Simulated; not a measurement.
## What is wrong with this input? (SrC₂)

Someone meant to compute SrC₂ with PBE, plane waves and PAW and wrote this input.

```yaml
crystal:
  lattice:
    - [-2.05715, 2.05715, 3.383]
    - [2.05715, -2.05715, 3.383]
    - [2.05715, 2.05715, -3.383]
  atoms:
    - { symbol: Sr, position: [0.0, 0.0, 0.0] }
    - { symbol: C, position: [0.412, 0.412, 0.0] }
    - { symbol: C, position: [0.588, 0.588, 0.0] }
basis:
  ecutwfc: 420
kpoints:
  mp_grid: { grid: [10, 10, 10] }
hamiltonian:
  xc: scan2
scf:
  occupations: { method: gaussian, width: 0.02 }
output:
  forces: true
  stress: true
  eigenvalues: true
```

The program printed:

```text
Error: YAML parse error: error: line 15 column 7: hamiltonian.xc: unknown variant `scan2`, expected one of `lda`, `lda-pw`, `pw92`, `pbe`, `pbesol`, `rpbe`, `revpbe`, `blyp`, `pbe0`, `revpbe0`, `b3lyp`, `b3lyp5`, `hse06`, `wpbeh`, `hiss`, `lc_wpbe`, `cam_b3lyp`, `hf`, `r2scan`, `r2scanh`, `r2scan0`, `r2scan50`
  --> <input>:15:7
   |
13 |   mp_grid: { grid: [10, 10, 10] }
14 | hamiltonian:
15 |   xc: scan2
   |       ^ hamiltonian.xc: unknown variant `scan2`, expected one of `lda`, `lda-pw`, `pw92`, `pbe`, `pbesol`, `rpbe`, `revpbe`, `blyp`, `pbe0`, `revpbe0`, `b3lyp`, `b3lyp5`, `hse06`, `wpbeh`, `hiss`, `lc_wpbe`, `cam_b3lyp`, `hf`, `r2scan`, `r2scanh`, `r2scan0`, `r2scan50`
16 | scf:
17 |   occupations: { method: gaussian, width: 0.02 }
   |
```

Task: What is the cause?
A. Starting moments without spin polarisation
B. Lattice vectors converted from bohr twice
C. A smearing that washes the moments out
D. A functional's name that the program doesn't know
E. A relaxation cut at too few steps

Result: D. The name isn't in the program's list. The cure is a listed name.

Mended input, as a difference:

```diff
 hamiltonian:
-  xc: scan2
+  xc: pbe
```

The mended run converges, with a pressure of 7.05 GPa, a largest force of 6.554 eV/Å, a gap on the mesh of 1.92 eV.